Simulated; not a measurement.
## All-electron card of LiPd

```
Li Pd
1.0
     2.77623    0.00000    0.00000
    -1.38811    2.40428    0.00000
     0.00000    0.00000    4.10622
Li Pd
1 1
Direct
  0.00000 0.00000 0.00000
  0.33333 0.66667 0.50000
```

Atoms are numbered in the order listed.

Conventional cell: a = 2.776 Å, b = 2.776 Å, c = 4.106 Å, α = 90.00°, β = 90.00°, γ = 120.00°. Li (atom 1) has 6 Pd at 2.60 Å and 6 Li at 2.78 Å as nearest neighbours. Pd (atom 2) has 6 Li at 2.60 Å and 6 Pd at 2.78 Å as nearest neighbours.

Structure from Materials Project entry mp-2744 (possibly hypothetical), not relaxed further.

Spin polarisation is left out, and whether a magnetic state lies lower isn't shown here.

Methods: DFT, r2SCAN, all-electron LAPW, scalar-relativistic; DFT, r2SCAN, PAW with the program's default frozen-core files, scalar-relativistic.

For LAPW: a Γ-centred 15×15×9 k mesh, Fermi–Dirac smearing of 0.05 eV, basis error target 1 meV/atom, no spin polarisation. PAW takes a cutoff of 500 eV at this cell (files made with PBE, cores remade for this functional). The runs share mesh, smearing and spin set-up. Values come from LAPW unless marked.

- Band gap: none: with an odd electron count and no spin polarisation the bands can't all be full, a metal in this set-up (spin order or a larger cell could open a gap)
- Stress xx, yy, zz (compression positive): -0.26, -0.26, 0.48 GPa
- Density of states at the Fermi level (0.2 eV bin): 0.45 states/eV per cell
- Löwdin charges (with 0.45 e of the cell spilling out of the atomic basis, so their sizes and signs hang on that basis): Li1 0.07, Pd2 0.39 e
- Bader charges (from the PAW run): Li1 +0.85, Pd2 -0.85 e
- Volume per atom: 92.5 bohr³
- Pressure at this cell: -0.01 GPa

Timing: of two timed runs behind this (inputs of 2 atoms), the shorter took 31 s of wall time and the longer 47 s, on one thread (processor not recorded). Launch command: `dft run input.yaml --threads 1 --pin off --max-ram 2048MiB --backend cpu --events-out ev --progress --plain --runs-dir out`. The program was a development build.
